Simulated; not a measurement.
## Response of InTe to small distortions

```xyz
2
Lattice="0.0000 2.8850 2.8850 2.8850 0.0000 2.8850 2.8850 2.8850 0.0000" Properties=species:S:1:pos:R:3 pbc="T T T"
In    0.0000    0.0000    0.0000
Te    2.8850    2.8850    2.8850
```

Atoms are numbered in the order listed.

The geometry is COD entry 1537681, unchecked; take it as a test cell.

No spin–orbit coupling, which matters for the heavy atoms here.

These are results of DFT, PBE, all-electron LAPW, scalar-relativistic, not measurements.

Sampling and basis: a Γ-centred 10×10×10 k mesh, Fermi–Dirac smearing of 0.03 eV, basis error target 0.5 meV/atom, no spin polarisation.

The unchanged cell is at 19.72 GPa.

In a metal, stresses and small energies carry noise from the k mesh.

x, y and z are the Cartesian axes of the cell as listed; fractional coordinates follow a strain, and an engineering shear is twice the off-diagonal strain component.

Task: With this change (xy engineering shear strain of -1.5 %), what becomes of the energy and stress?

Result: Energy change under 1 meV/atom; stress change (xx, yy, zz, yz, xz, xy) 0.01, 0.01, -0.03, 0.00, 0.00, 0.27 GPa, compression positive.

Task: With this change (z strained by +1 % at fixed volume), what becomes of the energy and stress?

Result: Energy change +2 meV/atom; stress change (xx, yy, zz, yz, xz, xy) 1.03, 1.03, -1.98, 0.00, 0.00, 0.00 GPa, compression positive.

Task: With this change (atom 1 (In) moved by (0.0300, 0.0000, 0.0000) Å), what becomes of the energy and stress and forces?

Result: Energy change +1 meV/atom; stress change (xx, yy, zz, yz, xz, xy) 0.11, -0.02, -0.02, 0.00, 0.00, 0.00 GPa, compression positive; change of the force on In1 (-0.152, 0.000, 0.000) eV/Å.

Task: What force constant does this one finite step give for In1 along its displacement (all its periodic images move with it)?

Result: k = −ΔF·u/|u|² = 5.06 eV/Å², so the force pulls the atom back.

Time and hardware: 4 timed runs behind this (inputs of 2 atoms) took 19 to 52 s of wall time each, on one thread of Arm Neoverse V1 (where recorded). Launch command of the longest: `dft run input.yaml --threads 1 --pin off --max-ram 2048MiB --backend cpu --events-out ev --progress --plain --runs-dir out`. Some hosts were shared with other jobs. The program was a development build.
